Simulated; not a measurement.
NbRu:

```xyz
2
Lattice="3.0000 0.0000 0.0000 0.0000 3.0000 0.0000 0.0000 0.0000 3.3800" Properties=species:S:1:pos:R:3 pbc="T T T"
Ru    1.5000    1.5000    1.6900
Nb    0.0000    0.0000    0.0000
```

- Program: an electronic-structure code
- Task: relaxation of cell and atoms
- Functional: B3LYP
- Potentials or basis: built-in PAW
- Cutoff: 420 eV (not typed: the program's choice for these potentials)
- k mesh: 5 × 5 × 4
- Occupations: fermi-dirac, width 0.05 eV
- Spin: no spin polarisation

At the start: volume 15.21 Å³/atom.

Q: Where does the relaxation end?

A: It ends after 7 steps and the volume is 16.08 Å³/atom (+5.7 %); space group P4/mmm (No. 123, to 0.05 Å).

Step by step:
| step | energy change (eV) | largest force (eV/Å) | volume (Å³) |
| --- | --- | --- | --- |
| 1 | 0.0000 | 0.0000 | 30.42 |
| 2 | -0.0448 | 0.0000 | 33.51 |
| 3 | -0.0802 | 0.0000 | 32.14 |
| 4 | -0.0830 | 0.0000 | 32.08 |
| 5 | -0.0860 | 0.0000 | 32.15 |
| 6 | -0.0860 | 0.0000 | 32.16 |
| 7 | -0.0865 | 0.0000 | 32.16 |

Final structure:
```cif
data_structure
_symmetry_space_group_name_H-M 'P 1'
_symmetry_Int_Tables_number 1
_cell_length_a 3.0335
_cell_length_b 3.0335
_cell_length_c 3.4946
_cell_angle_alpha 90.000
_cell_angle_beta 90.000
_cell_angle_gamma 90.000
_cell_volume 32.16
loop_
_atom_site_label
_atom_site_type_symbol
_atom_site_fract_x
_atom_site_fract_y
_atom_site_fract_z
_atom_site_occupancy
Ru1 Ru 0.50000 0.50000 0.50000 1
Nb1 Nb 0.00000 0.00000 0.00000 1
```

Caveat: the k mesh is coarse (spacing up to 0.46 Å⁻¹), so the values aren't converged, least of all with exact exchange; the plane-wave basis is chosen anew once the cell has moved, so the energies of steps on either side of that aren't comparable; the PAW data sets come from PBE, with cores solved anew for the run's functional, which leaves a small shift of forces and pressure.

Run time: the B3LYP cell relaxation behind this (2 atoms in its input) took 68 s of wall time on one NVIDIA H100 GPU, with 2 threads of AMD EPYC 7R13 (Zen 3). The host was shared with other jobs. The program was a development build.
